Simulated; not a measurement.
# Si3Ru5: a trial structure relaxed

Aim: relax Si3Ru5 from this start, structure listed in a database for this formula (Pbam, No. 55), and see where it ends.

Program: an electronic-structure code. Level of theory: DFT r2SCAN, scalar-relativistic, plane waves, PAW. These are calculated values, not measurements.

1 further run of the same task is left out (it didn't finish).

**1. Starting point**

The structure is orthorhombic, space group Pbam (No. 55). The conventional cell has a = 5.247 Å, b = 9.782 Å, c = 4.023 Å, α = 90.00°, β = 90.00°, γ = 90.00°. Around Si (site symmetry 2/m) lie 8 Ru at 2.37 to 2.62 Å. Around Si (site symmetry m) lie 7 Ru at 2.45 to 2.63 Å. Around Ru (site symmetry 2/m) lie 6 Si at 2.51 to 2.62 Å and 8 Ru at 2.80 to 2.87 Å. Ru (site symmetry m) is surrounded by 5 Si at 2.37 to 2.85 Å and 8 Ru at 2.66 to 2.87 Å. Around Ru (site symmetry m) lie 6 Si at 2.44 to 2.83 Å and 7 Ru at 2.73 to 2.87 Å.

Coordinates:

```cif
data_structure
_symmetry_space_group_name_H-M 'Pbam'
_symmetry_Int_Tables_number 55
_cell_length_a 5.2466
_cell_length_b 9.7820
_cell_length_c 4.0225
_cell_angle_alpha 90.000
_cell_angle_beta 90.000
_cell_angle_gamma 90.000
_cell_volume 206.45
loop_
_atom_site_label
_atom_site_type_symbol
_atom_site_symmetry_multiplicity
_atom_site_Wyckoff_symbol
_atom_site_fract_x
_atom_site_fract_y
_atom_site_fract_z
_atom_site_occupancy
Si1 Si 2 a 0.00000 0.00000 0.00000 1
Si2 Si 4 h 0.37025 0.86361 0.50000 1
Ru1 Ru 2 c 0.00000 0.50000 0.00000 1
Ru2 Ru 4 g 0.15747 0.77305 0.00000 1
Ru3 Ru 4 h 0.33414 0.60942 0.50000 1
```

**2. Quick check of gap, pressure and forces**

input.yaml reads:

```yaml
crystal:
  lattice:
    - [5.24660169, 0.0, 0.0]
    - [0.0, 9.78204393, 0.0]
    - [0.0, 0.0, 4.02254334]
  atoms:
    - { symbol: Si, position: [0.0, 0.0, 0.0] }
    - { symbol: Si, position: [0.5, 0.5, 0.0] }
    - { symbol: Si, position: [0.37025099, 0.86361478, 0.5] }
    - { symbol: Si, position: [0.62974901, 0.13638522, 0.5] }
    - { symbol: Si, position: [0.87025099, 0.63638522, 0.5] }
    - { symbol: Si, position: [0.12974901, 0.36361478, 0.5] }
    - { symbol: Ru, position: [0.0, 0.5, 0.0] }
    - { symbol: Ru, position: [0.5, 0.0, 0.0] }
    - { symbol: Ru, position: [0.15747247, 0.77305231, 0.0] }
    - { symbol: Ru, position: [0.84252753, 0.22694769, 0.0] }
    - { symbol: Ru, position: [0.65747247, 0.72694769, 0.0] }
    - { symbol: Ru, position: [0.34252753, 0.27305231, 0.0] }
    - { symbol: Ru, position: [0.33414461, 0.60942145, 0.5] }
    - { symbol: Ru, position: [0.66585539, 0.39057855, 0.5] }
    - { symbol: Ru, position: [0.83414461, 0.89057855, 0.5] }
    - { symbol: Ru, position: [0.16585539, 0.10942145, 0.5] }
basis:
  ecutwfc: 500
kpoints:
  mp_grid: { grid: [4, 2, 4] }
hamiltonian:
  xc: r2scan
scf:
  occupations: { method: gaussian, width: 0.1 }
  lower_state_search: "off"
output:
  forces: true
  stress: true
  eigenvalues: true
```

Launch:

```bash
dft run input.yaml --threads 4 --pin off --max-ram 10240MiB --backend cpu --events-out ev --progress --plain --runs-dir out
```

Output, shortened:

```text
Warning: RAYON_NUM_THREADS=4 ignored (pool sized by the plan → 4); use --threads N
[...]
Pseudopotentials: kind: paw
Pseudopotential: Si, paw, valence charge 4, recommended cutoff 500 eV (meta_gga), Si.paw
Pseudopotential: Ru, paw, valence charge 16, recommended cutoff 500 eV (meta_gga), Ru.paw
Functional definition: r2SCAN
[...]
Crystal: 16 atoms, lattice volume = 206.447 Å³
Basis set: ecut = 500 eV, 5235 PW (Γ), exchange–correlation on 160×288×120 points (64 copies of the dense FFT grid, shifted against one another)
Bands: 111, of which v1, the nominal top of the filled ones, is band 92 counted from 1 (91 counted from 0)
Symmetry: 8 space group operations
Space group: Pbam (ITA 55), of the structure as read, at distance tolerance 5.9e-5 Å
k-points: 18 of 32
[...]
SCF iter   1: F=-62748.817402 eV  HF=-62748.717427 eV  |F-HF|=1.00e-1  |Δ(HF+E_count)|=         —  Δρ=1.37e-2  dr2=1.84e-1  dr2_τ=1.99e-1  ethr=1.77e-3  ⟨swp⟩=5.6  Hψ=7227  notcnv=0  defer=26
[...]
SCF iter   9: F=-62748.878364 eV  HF=-62748.878364 eV  |F-HF|=1.15e-8  |Δ(HF+E_count)|=   5.46e-8  Δρ=3.56e-6  dr2=3.32e-8  dr2_τ=1.26e-9  ethr=5.43e-11  ⟨swp⟩=10.2  Hψ=8490  notcnv=0
[...]
SCF converged after 9 iterations
Free energy (F): -62748.878364 eV
[...]
E sigma→0 (E₀):  -62748.849632 eV
Entropy (-TS):   -0.057463 eV (-3.591 meV/atom)
Fermi energy:    19.579122 eV
[...]
--- Forces (eV/Å), atoms counted from 1 ---
  atom   1  Si     0.00000000    -0.00000000     0.00000000
  atom   2  Si    -0.00000000     0.00000000     0.00000000
  atom   3  Si    -0.04554779    -0.01710475     0.00000000
  atom   4  Si     0.04554779     0.01710475     0.00000000
  atom   5  Si    -0.04554779     0.01710475     0.00000000
  atom   6  Si     0.04554779    -0.01710475     0.00000000
  atom   7  Ru     0.00000000    -0.00000000     0.00000000
  atom   8  Ru     0.00000000     0.00000000     0.00000000
[...]
--- Stress (GPa, compression-positive) ---
       -1.563580      -0.000000      -0.000000
       -0.000000      -0.073440      -0.000000
       -0.000000      -0.000000      -1.345702
  P = ⅓ Tr σ = -0.9942 GPa (-9.942 kbar)
--- Band table (eV; the first three rows and the last of 18) ---
[...]
```

Wall time 7.7 s (4 threads of Intel Xeon 6975P-C (Granite Rapids), shared host); peak memory 1.4 GiB.

Read-out: pressure -1.0 GPa, largest force 0.09 eV/Å, gap on this mesh none (metal). The gap decides the next run's mesh: 8×4×10 points.

**3. The relaxation**

Changes to input.yaml since step 2:

```diff
@@ -25,3 +25,3 @@
 kpoints:
-  mp_grid: { grid: [4, 2, 4] }
+  mp_grid: { grid: [8, 4, 10] }
 hamiltonian:
@@ -30,3 +30,2 @@
   occupations: { method: gaussian, width: 0.1 }
-  lower_state_search: "off"
 output:
@@ -35 +34,10 @@
   eigenvalues: true
+  write_density: true
+  write_potential: true
+  elf: true
+  volumetric_format: npy
+relax:
+  adjacent_minimum: "off"
+  f_tol: 0.01
+  max_steps: 80
+  cell: { stress_tol: 0.05 }
```

Launch:

```bash
dft run input.yaml --threads 4 --pin off --max-ram 10240MiB --backend cpu --events-out ev --progress --plain --runs-dir out
```

Output:

```text
Warning: RAYON_NUM_THREADS=4 ignored (pool sized by the plan → 4); use --threads N
Engine: dft, x86_64-unknown-linux-gnu
[... 4 set-up lines as earlier in the session ...]
  parameter k0 = 0.174
  parameter k1 = 0.065
  parameter a1 = 4.9479
  exchange = r2scan_x(k0 = k0, k1 = k1, a1 = a1)
  correlation = r2scan_c
Crystal: 16 atoms, lattice volume = 206.447 Å³
Basis set: ecut = 500 eV, 5235 PW (Γ), exchange–correlation on 160×288×120 points (64 copies of the dense FFT grid, shifted against one another)
Bands: 111, of which v1, the nominal top of the filled ones, is band 92 counted from 1 (91 counted from 0)
[... 2 set-up lines as earlier in the session ...]
k-points: 90 of 320
Non-local potential: Si, projectors of the file, l = 0: 2, l = 1: 2, l = 2: 2
Non-local potential: Ru, projectors of the file, l = 0: 3, l = 1: 2, l = 2: 2, l = 3: 1
PAW form: soft (Blöchl's): semilocal exchange-correlation on the pseudo side does not see the compensation charge
PAW frozen core: Si, regenerated for the run's functional (the file was generated under x = pbe(κ = 0.804, μ = 0.2195149727645171), c = pbe(β = 0.06672455060314922))
PAW frozen core: Ru, regenerated for the run's functional (the file was generated under x = pbe(κ = 0.804, μ = 0.2195149727645171), c = pbe(β = 0.06672455060314922))
PAW one-centre angular grid: Si, 302 points (default); XC on 160 Gauss nodes
PAW one-centre angular grid: Ru, 590 points (default); XC on 160 Gauss nodes
Initial density: superposition of atomic densities (neutral atoms: chi_scale 0, normalization atom), corrected by the library's trained network
Initial wavefunctions: pseudopotential atomic-orbital guess
Functional: x = r2scan, c = r2scan; τ floored in thin density (d = 2e-4 eV/Å³)
SCF iter   1: F=—  HF=-62748.623329 eV  |F-HF|=—  |Δ(HF+E_count)|=         —  Δρ=1.36e-2  dr2=1.71e-1  dr2_τ=2.00e-1  ethr=1.77e-3  ⟨swp⟩=5.6  Hψ=35925  notcnv=0  defer=130
preconditioner: auto → Kerker (q_TF=auto, 2.676 Å⁻¹)  [metal: Δε(μ)=0.012 eV  Ē_g=6.558 eV  σ=0.100 eV  W_gap=0.07  n_scr=62 (ndim 8)  ℏωp=26.4 eV  f_vac=0.000  D(μ)=10.45/eV (n_scr^D=94)]
SCF iter   2: F=—  HF=-62748.785155 eV  |F-HF|=—  |Δ(HF+E_count)|=   1.62e-1  Δρ=7.69e-3  dr2=6.14e-2  dr2_τ=2.26e-3  ethr=9.31e-5  ⟨swp⟩=2.7  Hψ=19218  notcnv=0  defer=606
SCF iter   3: F=—  HF=-62748.790778 eV  |F-HF|=—  |Δ(HF+E_count)|=   5.62e-3  Δρ=3.81e-3  dr2=5.36e-2  dr2_τ=6.06e-3  ethr=3.34e-5  ⟨swp⟩=2.0  Hψ=14008  notcnv=0  defer=606
SCF iter   4: F=—  HF=-62748.786603 eV  |F-HF|=—  |Δ(HF+E_count)|=   4.18e-3  Δρ=1.00e-3  dr2=1.56e-3  dr2_τ=1.41e-4  ethr=2.91e-5  ⟨swp⟩=2.0  Hψ=11542  notcnv=0  defer=606
SCF iter   5: F=—  HF=-62748.786487 eV  |F-HF|=—  |Δ(HF+E_count)|=   1.15e-4  Δρ=2.38e-4  dr2=1.00e-4  dr2_τ=1.03e-5  ethr=8.49e-7  ⟨swp⟩=2.0  Hψ=17007  notcnv=0  defer=606
SCF iter   6: F=—  HF=-62748.786498 eV  |F-HF|=—  |Δ(HF+E_count)|=   1.08e-5  Δρ=1.08e-4  dr2=3.99e-5  dr2_τ=3.46e-6  ethr=5.45e-8  ⟨swp⟩=2.0  Hψ=13851  notcnv=0  defer=606
SCF iter   7: F=—  HF=-62748.786458 eV  |F-HF|=—  |Δ(HF+E_count)|=   4.04e-5  Δρ=6.55e-5  dr2=1.19e-5  dr2_τ=1.31e-6  ethr=2.17e-8  ⟨swp⟩=2.0  Hψ=11805  notcnv=0  defer=793
SCF iter   8: F=—  HF=-62748.786458 eV  |F-HF|=—  |Δ(HF+E_count)|=   3.05e-7  Δρ=2.59e-5  dr2=1.64e-6  dr2_τ=2.36e-8  ethr=6.46e-9  ⟨swp⟩=1.1  Hψ=9051  notcnv=0  defer=802
SCF iter   9: F=—  HF=-62748.786458 eV  |F-HF|=—  |Δ(HF+E_count)|=   1.51e-9  Δρ=6.87e-6  dr2=1.03e-7  dr2_τ=2.16e-9  ethr=8.90e-10  ⟨swp⟩=2.1  Hψ=11117  notcnv=0  defer=802
SCF iter  10: F=-62748.786458 eV  HF=-62748.786458 eV  |F-HF|=1.43e-9  |Δ(HF+E_count)|=   8.08e-9  Δρ=1.27e-6  dr2=3.32e-9  dr2_τ=5.25e-10  ethr=5.43e-11  ⟨swp⟩=13.3  Hψ=67606  notcnv=0
SCF 1 converged in 10 iterations: F = -62748.786458 eV  dr2 = 3.32e-9
relax step   1: F+E_penalty+E_count = -62748.78645758 eV  Δ(F+E_penalty+E_count) = +0.000e0 eV  max|allowed force component| = 2.451e-2 eV/Å  Δτ_max = 0.0000 Å  P = -0.899 GPa  Ω = 206.447 Å³  (10 SCF iters, dr2 threshold 1.00e-7 eV, accepted)
[... 12 lines left out ...]
relax step   2: F+E_penalty+E_count = -62748.78895081 eV  Δ(F+E_penalty+E_count) = -2.493e-3 eV  max|allowed force component| = 1.561e-2 eV/Å  Δτ_max = 0.0026 Å  P = +0.402 GPa  Ω = 205.482 Å³  energy of the carried Pulay correction = +4.770e-4 eV  (5 SCF iters, dr2 threshold 1.60e-6 eV, accepted)
[... 10 lines left out ...]
relax step   3: F+E_penalty+E_count = -62748.78925402 eV  Δ(F+E_penalty+E_count) = -3.032e-4 eV  max|allowed force component| = 9.957e-3 eV/Å  Δτ_max = 0.0010 Å  P = +0.022 GPa  Ω = 205.765 Å³  energy of the carried Pulay correction = +3.370e-4 eV  (5 SCF iters, dr2 threshold 6.50e-7 eV, accepted)
[... 11 lines left out ...]
relax step   4: F+E_penalty+E_count = -62748.78932148 eV  Δ(F+E_penalty+E_count) = -6.746e-5 eV  max|allowed force component| = 6.081e-3 eV/Å  Δτ_max = 0.0026 Å  P = +0.001 GPa  Ω = 205.764 Å³  energy of the carried Pulay correction = +3.372e-4 eV  (7 SCF iters, dr2 threshold 1.45e-8 eV, accepted)
[... 9 lines left out ...]
relax step   5: F+E_penalty+E_count = -62748.78897539 eV  Δ(F+E_penalty+E_count) = +3.461e-4 eV  max|allowed force component| = 6.068e-3 eV/Å  Δτ_max = 0.0000 Å  P = -0.000 GPa  Ω = 205.764 Å³  stress off target by 1.14e-2 GPa  SCF on the basis re-selected at this cell (its energy is not comparable with the rows above)  (5 SCF iters)
basis re-selected at this cell: Δ(F+E_penalty+E_count) = +3.461e-4 eV, ΔP = -0.001 GPa vs the last step (what re-selecting the basis moved, of the pressure what is left beyond the Pulay correction that the steps carried, after the strain that the cell walked since its last selection, with what the two solves' SCF thresholds leave and, on support functions, any second-order correction that the steps lacked; it is no measure of the basis error at this ecutwfc). This SCF's stress stands 1.14e-2 GPa from its target on what of the cell is left free (relax.cell.stress_tol is 5.00e-2 GPa) and its largest allowed force component is 6.07e-3 eV/Å (relax.f_tol is 1.00e-2 eV/Å): within both
SCF converged after 5 iterations
Free energy (F): -62748.788975 eV
Harris-Foulkes:  -62748.788975 eV  (|F-HF|=7.28e-12)
Internal energy: -62748.735684 eV  (E = F + TS)
E sigma→0 (E₀):  -62748.762330 eV
Entropy (-TS):   -0.053291 eV (-3.331 meV/atom)
Fermi energy:    19.669631 eV
--- Per-component energies (eV) ---
  E_band       = -891.569965
  E_kinetic    = 5438.254730
  E_local      = -15731.950756  (includes V_loc(G=0)·N_el)
  E_nonlocal   = 3580.763812
  E_hartree    = 5462.695209
  E_xc         = -2169.422691
  E_vxc        = -2998.337298  (∫ρ·V_xc dr)
  E_paw        = -37912.733218  (= ΣΔE_a)
  E_vpaw       = -2309.066673  (= ΣTr[D̂ρ^β])
  E_aug_tail   = 0.000891  (compensation charges beyond the density's cutoff)
  E_vtau       = 203.375369  (kinetic-family band-sum trace: ∫τ·v_τ [+ j·A + Jᵃ·Aᵃ] dr)
  E_ewald      = -21412.775508
  E_core_change = -3.568154  (= ΣΔE_core)
  E_smearing   = -0.053291  (= −TS)
  E_closure    = -0.000000  (closes the sum)
  Σ components = -62748.788975   (vs F -62748.788975, Δ=0.00e0)
--- Forces (eV/Å), atoms counted from 1 ---
  atom   1  Si     0.00000000     0.00000000    -0.00000000
  atom   2  Si     0.00000000     0.00000000     0.00000000
  atom   3  Si     0.00167566     0.00550465     0.00000000
  atom   4  Si    -0.00167566    -0.00550465    -0.00000000
  atom   5  Si     0.00167566    -0.00550465     0.00000000
  atom   6  Si    -0.00167566     0.00550465    -0.00000000
  atom   7  Ru    -0.00000000     0.00000000     0.00000000
  atom   8  Ru     0.00000000    -0.00000000     0.00000000
  atom   9  Ru    -0.00606809     0.00223472     0.00000000
  atom  10  Ru     0.00606809    -0.00223472    -0.00000000
  atom  11  Ru    -0.00606809    -0.00223472     0.00000000
  atom  12  Ru     0.00606809     0.00223472    -0.00000000
  atom  13  Ru     0.00399817    -0.00214863     0.00000000
  atom  14  Ru    -0.00399817     0.00214863    -0.00000000
  atom  15  Ru     0.00399817     0.00214863     0.00000000
  atom  16  Ru    -0.00399817    -0.00214863    -0.00000000
  max |Σ_I F_I| component: 3.47e-18 eV/Å
--- Stress (GPa, compression-positive) ---
       -0.011446      -0.000000      -0.000000
       -0.000000       0.008246      -0.000000
       -0.000000      -0.000000       0.001770
  P = ⅓ Tr σ = -0.0005 GPa (-0.005 kbar)
--- Band table (eV; the first three rows and the last of 90) ---
  k-point 0: bands = ["-54.9278", "-54.8969", "-54.8962", "-54.8648", "-54.8162", "-54.8131", "-54.7939", "-54.7879", "-54.7769", "-54.7673", "-24.5693", "-24.5263", "-24.3824", "-24.3275", "-24.3270", "-24.3249", "-24.2797", "-24.2709", "-24.2346", "-24.2202", "-24.2053", "-24.1487", "-24.1010", "-24.0971", "-24.0765", "-24.0696", "-24.0324", "-24.0172", "-24.0034", "-23.9939", "-23.9933", "-23.9914", "-23.9725", "-23.9618", "-23.9290", "-23.9176", "-23.8769", "-23.8767", "-23.8453", "-23.8297", "7.4853", "8.7141", "9.5857", "10.4560", "11.0670", "11.0786", "13.2873", "13.4870", "13.9140", "13.9309", "13.9355", "14.1660", "14.2247", "14.3676", "14.5122", "14.7653", "14.8034", "14.9848", "15.0591", "15.1173", "15.1450", "15.2374", "15.3270", "15.5615", "15.9745", "16.3460", "16.3463", "16.4875", "17.1259", "17.2685", "17.2917", "17.3771", "17.4577", "17.4904", "17.6696", "17.9055", "18.1831", "18.4393", "18.5046", "18.5898", "18.6185", "18.8414", "18.8568", "18.9730", "19.0051", "19.0424", "19.0547", "19.2207", "19.3643", "19.3755", "19.6108", "19.7007", "20.2644", "20.3674", "20.4469", "20.5781", "21.0133", "21.1476", "21.2230", "21.7084", "22.5161", "22.6328", "22.7504", "23.2009", "23.6023", "23.9361", "23.9799", "24.0167", "24.2566", "24.4478", "25.3752"]
[... 3 lines left out ...]
--- Relaxed structure (4 steps of the walk, 4 accepted, 1 SCFs on fresh bases) ---
  F+E_penalty+E_count = -62748.78897539 eV   max|allowed force component| = 6.068e-3 eV/Å   (the final SCF, on the basis selected at the relaxed cell)
  cell:  # Å, volume = 205.7644 Å³
    - [5.233620382829818, 2.7782391066443393e-34, -7.139972236107105e-87]
    - [5.179896074597653e-34, 9.783311751419708, 7.969063570428389e-35]
    - [-5.474181091520508e-87, 3.2770148877529466e-35, 4.0186687731298685]
  atoms:
    - { symbol: Si, position: [6.457764452512084e-21, -6.927247134163592e-22, -2.263919769706678e-72] }
    - { symbol: Si, position: [0.49999999999999994, 0.5, 1.3363823550460978e-51] }
    - { symbol: Si, position: [0.36970001808720293, 0.8636656613103753, 0.5] }
    - { symbol: Si, position: [0.630299981912797, 0.13633433868962486, 0.5] }
    - { symbol: Si, position: [0.8697000180872029, 0.6363343386896249, 0.5] }
    - { symbol: Si, position: [0.13029998191279699, 0.36366566131037514, 0.5] }
    - { symbol: Ru, position: [6.457764452512078e-21, 0.5, 1.3363823550460978e-51] }
    - { symbol: Ru, position: [0.49999999999999994, -6.927247134161784e-22, -2.263919769706678e-72] }
    - { symbol: Ru, position: [0.1579790255170865, 0.7730800542518351, 2.6727647100921956e-51] }
    - { symbol: Ru, position: [0.8420209744829135, 0.22691994574816474, 6.681911775230489e-52] }
    - { symbol: Ru, position: [0.6579790255170863, 0.7269199457481649, 2.6727647100921956e-51] }
    - { symbol: Ru, position: [0.34202097448291346, 0.2730800542518353, 0.0] }
    - { symbol: Ru, position: [0.3346031417644711, 0.6094275137091971, 0.5] }
    - { symbol: Ru, position: [0.6653968582355287, 0.3905724862908029, 0.5] }
    - { symbol: Ru, position: [0.8346031417644711, 0.8905724862908029, 0.5] }
    - { symbol: Ru, position: [0.16539685823552885, 0.10942751370919711, 0.5] }
```

It took 3.3 min on 4 threads of Intel Xeon 6975P-C (Granite Rapids), shared host; peak memory 2.6 GiB.

Step by step:

```
step  energy from step 1 (eV/cell)  largest force component (eV/Å)  pressure (GPa)  volume (Å³)
   1                        0.0000                          0.0245           -0.90       206.45
   2                       -0.0025                          0.0156            0.40       205.48
   3                       -0.0028                          0.0100            0.02       205.76
   4                       -0.0029                          0.0061            0.00       205.76
   5                       -0.0025                          0.0061            0.00       205.76
```

Step 1 is the start. Step 5 repeats the geometry before it on a plane-wave basis chosen anew for that cell, so its energy need not be comparable with the rows above.

|  | before | after | change |
| --- | --- | --- | --- |
| a (Å) | 5.247 | 5.234 | -0.2 % |
| b (Å) | 9.782 | 9.783 | 0.0 % |
| c (Å) | 4.023 | 4.019 | -0.1 % |
| volume (Å³/atom) | 12.90 | 12.86 | -0.3 % |
| shortest distance (Å) | 2.369 | 2.369 | 0.0 % |
| space group (0.01 Å) | Pbam | Pbam | same |

The run keeps the 8 symmetry operations of the start, so it could not have lowered the symmetry.

Density in a lattice plane of the grid's cell (edges 5.23 and 9.78 Å, at 0.000 of the third edge), which holds Si and Ru.

Values in e/Å³, 12 rows by 6 columns:
```
0.47 0.40 0.39 1.70 0.37 0.28
0.70 4.72 0.49 0.31 0.62 0.25
1.37 9.38 0.90 1.53 9.55 1.03
0.31 0.60 0.25 0.76 4.92 0.52
1.90 0.39 0.28 0.46 0.40 0.41
9.96 1.47 0.39 0.05 0.39 1.47
1.90 0.41 0.40 0.46 0.28 0.39
0.31 0.52 4.92 0.76 0.25 0.60
1.37 1.03 9.55 1.53 0.90 9.38
0.70 0.25 0.62 0.31 0.49 4.72
0.47 0.28 0.37 1.70 0.39 0.40
0.04 0.38 1.32 9.98 1.32 0.38
```
Columns run along the first of these edges and rows up along the second, over one cell in 6 and 12 even steps from the bottom left corner. Atoms in the plane (fractional): Si at (0.00, 1.00), Si at (0.50, 0.50), Ru at (0.00, 0.50), Ru at (0.50, 1.00), Ru at (0.16, 0.77), Ru at (0.84, 0.23), Ru at (0.66, 0.73), Ru at (0.34, 0.27).

ELF in the same plane.

Ten even steps from '0' (0.16) to '9' (0.67):
```
258318992374
984220221247
266212211002
496922048511
495932494932
048511495922
210002277213
221247984221
993374258318
095481518459
981385247339
212248974212
231277220001
022959411584
423949423959
411584022969
220011221266
974212202248
247329981385
807459095470
```
Columns run along the first of these edges and rows up along the second, over one cell in 12 and 20 even steps from the bottom left corner. Atoms in the plane (fractional): Si at (0.00, 1.00), Si at (0.50, 0.50), Ru at (0.00, 0.50), Ru at (0.50, 1.00), Ru at (0.16, 0.77), Ru at (0.84, 0.23), Ru at (0.66, 0.73), Ru at (0.34, 0.27).

Both are smooth fields of the valence electrons: close to the nuclei they are not physical.

Maxima of ELF outside the ion cores: 0.70 on the Si–Ru line, 0.9 Å from Si; 0.65 beside Si, off the lines to its neighbours, 1.0 Å from Si; 0.59 in the shell around Si, 1.0 Å from Si.

**4. Results**

Formation energies count from the elements, computed with the same settings in runs not shown here.

```
                          quantity                                                                      value
                              cell  a = 5.234 Å, b = 9.783 Å, c = 4.019 Å, α = 90.00°, β = 90.00°, γ = 90.00°
                       space group                                                              Pbam (No. 55)
                            volume                                                              12.86 Å³/atom
                   gap on the mesh                                                               none (metal)
formation energy from the elements                                                             -0.456 eV/atom
```

The space group stayed Pbam, and from the first guess the volume went from 12.90 to 12.86 Å³/atom. With -0.46 eV/atom it lies under the elements, which doesn't yet make it stable against other compounds of them.
